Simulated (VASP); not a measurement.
Crystal: KNbO3.

```xyz
5
Lattice="4.0292 0.0000 0.0000 0.0000 4.0292 0.0000 0.0000 0.0000 4.0292" Properties=species:S:1:pos:R:3 pbc="T T T"
Nb    2.0146    2.0146    2.0146
K     0.0000    0.0000    0.0000
O     2.0146    2.0146    0.0000
O     2.0146    0.0000    2.0146
O     0.0000    2.0146    2.0146
```

Measurements of this composition are mostly on another form, of space group No. 38.

| Quantity | Value |
| --- | --- |
| Program | VASP 6.6.1 |
| Task | relaxation of cell and atoms |
| Functional | SCAN |
| Potentials or basis | VASP PAW PBE potentials, release 64 (Nb_sv, K_sv, O) |
| Cutoff | 600 eV |
| k mesh | 5 × 5 × 5 |
| Occupations | fermi-dirac, width 0.05 eV |
| Spin | no spin polarisation |

At the start: pressure -5.6 GPa; volume 13.08 Å³/atom.

Problem. Where does the relaxation end?

Solution. Over 4 steps the energy falls by 6.9 meV/atom and the volume is 12.69 Å³/atom (-3.0 %); space group Pm-3m (No. 221, to 0.05 Å).

Step by step:
```csv
step,energy change (eV),largest force (eV/Å),pressure (GPa),volume (Å³)
1,0.0000,0.0000,-5.58,65.41
2,0.0193,0.0000,7.82,61.20
3,-0.0346,0.0000,-0.07,63.49
4,-0.0346,0.0000,0.05,63.45
```

Final structure:
```
Nb K O
1.0
     3.98856    0.00000    0.00000
     0.00000    3.98856    0.00000
     0.00000    0.00000    3.98856
Nb K O
1 1 3
Direct
  0.50000 0.50000 0.50000
  0.00000 0.00000 0.00000
  0.50000 0.50000 0.00000
  0.50000 0.00000 0.50000
  0.00000 0.50000 0.50000
```

Caveat: the PAW data sets were made with another functional, which shifts forces and pressure a little.

Cost: the SCAN cell relaxation behind this (5 atoms in its input) needed 2.6 min (wall time) on one MPI rank of Intel Xeon Platinum 8488C (Sapphire Rapids). The command was `mpirun -np 1 vasp_std > vasp.out`. The host was shared, so the time is rough.
